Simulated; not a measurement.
The system is PtSeS.

```xyz
3
Lattice="3.6825 0.0000 0.0000 -1.8412 3.1891 0.0000 0.0000 0.0000 5.4264" Properties=species:S:1:pos:R:3 pbc="T T T"
Pt    0.0000    2.1261    0.0438
Se    0.0000    0.0000    4.1331
S     1.8412    1.0630    1.2495
```

The cell comes from a database or a generator and needn't be the stable form of this composition.

Base run:

- Program: an electronic-structure code
- Functional: r2SCAN
- Potentials or basis: all-electron LAPW, scalar-relativistic
- Cutoff: 288 eV (chosen from the basis error)
- Basis error allowed: 0.002 eV/atom
- k mesh: 8 × 8 × 5
- Occupations: fermi-dirac, width 0.05 eV
- Spin: no spin polarisation

Its results: band gap on the k mesh 0.67 eV, indirect (least direct gap 1.02 eV); pressure -2.9 GPa; largest force 0.360 eV/Å.

Problem. After a change of settings the same cell gave: band gap on the k mesh 0.54 eV, indirect (least direct gap 0.85 eV); pressure -0.6 GPa; largest force 0.191 eV/Å. Which change was it?
A. functional from r2SCAN to PBEsol
B. functional from r2SCAN to PBE
C. functional from r2SCAN to LDA

Solution. B.

r2SCAN gives the wider gap, since meta-GGAs in the generalised Kohn-Sham scheme recover part of the derivative discontinuity.

Caveats: spin-orbit coupling is left out, which moves the levels of the heavy elements; this functional lacks dispersion, which binds the layers, so the pressure and a relaxed spacing across them are unreliable (some runs).

Wall time of the runs with 3 atoms in the input: LDA band structure, 28 s; PBE band structure, 30 s; PBEsol band structure, 33 s; r2SCAN band structure, 40 s. They ran on 2 threads of Intel Xeon Platinum 8375C (Ice Lake). This isn't a like-for-like benchmark. The hosts were shared, so the times are rough. The program was a development build.
